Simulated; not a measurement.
Predict the output of the script below (the Python package of the program (0.2.0)).

Script `convert_inp.py`:
```python
"""Write the input file for InP without running it."""

import dft as az
from ase import Atoms


def main() -> None:
    atoms = Atoms(
        ["In", "In", "P", "P"],
        scaled_positions=[
            (2 / 3, 1 / 3, 0.500196),
            (1 / 3, 2 / 3, 0.000196),
            (2 / 3, 1 / 3, 0.874805),
            (1 / 3, 2 / 3, 0.374805),
        ],
        cell=[
            (4.168111, 0.0, 0.0),
            (-2.084055, 3.60969, 0.0),
            (0.0, 0.0, 6.83999),
        ],
        pbc=True,
    )
    xtal = az.Crystal.from_ase(atoms)

    job = (
        xtal.calculation()
        .functional("lda")
        .pseudopotentials("paw")
        .basis(450)  # plane waves up to this kinetic energy
        .kpoints(mesh=(4, 4, 3))  # the mesh must be finer for metals
        .occupations(az.OccupationsMethod.FIXED)  # whole-number filling, right only where there is a gap
        .elastic("clamped_ion")
    )
    print(job.to_yaml())


if __name__ == "__main__":
    main()
```

`python convert_inp.py` gives:
```text
crystal:
  lattice:
    - [4.168111, 0.0, 0.0]
    - [-2.084055, 3.60969, 0.0]
    - [0.0, 0.0, 6.83999]
  atoms:
    - { symbol: In, position: [0.6666666666666666, 0.3333333333333333, 0.500196] }
    - { symbol: In, position: [0.3333333333333333, 0.6666666666666666, 0.000196] }
    - { symbol: P, position: [0.6666666666666666, 0.3333333333333333, 0.8748050000000002] }
    - { symbol: P, position: [0.3333333333333333, 0.6666666666666666, 0.374805] }
basis:
  ecutwfc: 450.0
kpoints:
  mp_grid:
    grid: [4, 4, 3]
hamiltonian:
  xc: lda
  pseudopotentials:
    kind: paw
scf:
  occupations:
    method: fixed
elastic:
  mode: clamped_ion
```

The input is only written out: it wasn't run, and its settings aren't tested. The structure comes from a database and needn't be a stable phase.

Cost: the run behind this (4 atoms in its input) took 0.4 s on one thread of Arm Neoverse V1. The host was shared, so the time is rough. The program was a development build.
